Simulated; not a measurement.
MgAu:

```
Au Mg
1.0
     3.25900    0.00000    0.00000
     0.00000    3.25900    0.00000
     0.00000    0.00000    3.25900
Au Mg
1 1
Cartesian
  0.0000 0.0000 0.0000
  1.6295 1.6295 1.6295
```

```yaml
Program: an electronic-structure code
Task: phonons
Functional: PBEsol
Potentials_or_basis: built-in PAW
Cutoff: "420 eV (not typed: the program's choice for these potentials)"
k_mesh: 8 × 8 × 8
Occupations: fermi-dirac, width 0.05 eV
Spin: no spin polarisation
q_mesh: 2 × 2 × 2
Path: "[[\"G\", \"X\", \"M\", \"G\", \"R\", \"X\"], [\"M\", \"R\"]]"
Points_for_each_segment_of_the_path: 8
```

Is this structure dynamically stable at this level, and how far does the spectrum reach?

Yes, as far as this q mesh shows: no mode on the path is imaginary. The highest frequency is 257 cm⁻¹.

A q mesh this small can miss soft modes between its points.

Caveat: the q mesh is small, so phonon branches between its points and thermal values are rough.

Timing: the PBEsol phonon run behind this took 28 s of wall time on 2 threads of Arm Neoverse V2, with a peak memory of 0.55 GiB. The host was shared, so the time is rough. The program was a development build.
